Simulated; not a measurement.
TiW:

```
W Ti
1.0
     1.59373   -2.25463    0.00000
     1.59373    2.25463    0.00000
     0.00000    0.00000    4.46812
W Ti
1 1
Cartesian
  1.5937 0.0000 2.2341
  0.0000 0.0000 0.0000
```

The cell comes from a database or a generator and needn't be the stable form of this composition.

Base run:

```yaml
Program: an electronic-structure code
Functional: PBEsol
Potentials_or_basis: all-electron LAPW, non-relativistic
Cutoff: 275 eV
Density_cutoff: 1102 eV
Basis_error_allowed: 0.001 eV/atom
k_mesh: 10 × 10 × 6
Occupations: fermi-dirac, width 0.05 eV
Spin: no spin polarisation
```

Its results: pressure 1.4 GPa.

Problem. After a change of settings the same cell gave: pressure -10.5 GPa. Which change was it?
A. functional from PBEsol to r2SCAN; potentials or basis from all-electron LAPW, non-relativistic to all-electron LAPW, scalar-relativistic
B. potentials or basis from all-electron LAPW, non-relativistic to all-electron LAPW, scalar-relativistic
C. functional from PBEsol to LDA; potentials or basis from all-electron LAPW, non-relativistic to all-electron LAPW, scalar-relativistic
D. potentials or basis from all-electron LAPW, non-relativistic to all-electron PAW datasets made for the crystal

Solution. C.

Caveats: relativity is left out, which matters for the heavier elements (some runs).

Not every run made on this cell is shown here.

Wall-clock times with 2 atoms in the input: LDA band structure, 41 s; r2SCAN band structure, 49 s; PBEsol band structure (5 runs), 41 s to 2.3 min each. They ran on one thread of Arm Neoverse V2 or Intel Xeon at 2.5 GHz (Skylake/Cascade Lake). This isn't a like-for-like benchmark. The hosts were shared with other jobs. The program was a development build.
